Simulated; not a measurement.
# TiRh: the effect of functional

Crystal: TiRh.

```
Rh Ti
1.0
     3.09429    0.00000    0.00000
     0.00000    3.09429    0.00000
     0.00000    0.00000    3.09429
Rh Ti
1 1
Cartesian
  0.0000 0.0000 0.0000
  1.5471 1.5471 1.5471
```

The cell comes from a database or a generator and needn't be the stable form of this composition.

The cell isn't the ideal one: volume scaled by 0.98.

Alike in all runs:

| Quantity | Value |
| --- | --- |
| Program | unnamed code |
| Task | single point |
| Potentials or basis | all-electron LAPW, scalar-relativistic |
| Basis error allowed | 0.001 eV/atom |
| k mesh | 9 × 9 × 9 |
| Occupations | fermi-dirac, width 0.05 eV |
| Spin | no spin polarisation |

| functional | cutoff | pressure (GPa) |
| --- | --- | --- |
| LDA | 266 eV (chosen from the basis error) | -9.6 |
| PBEsol | 267 eV (chosen from the basis error) | ? |
| r2SCAN | 267 eV (chosen from the basis error) | -0.6 |

**Question.** What does the run with functional PBEsol give?

**Answer.** Pressure -4.4 GPa.

Wall times with 2 atoms in the input: LDA single point, 6.1 s; PBEsol single point, 6.5 s; r2SCAN single point, 8.4 s. They ran on one thread of AMD EPYC 7R43 (Zen 3). The times give a sense of scale, and aren't a controlled comparison. The hosts were shared, and the program was a development build.
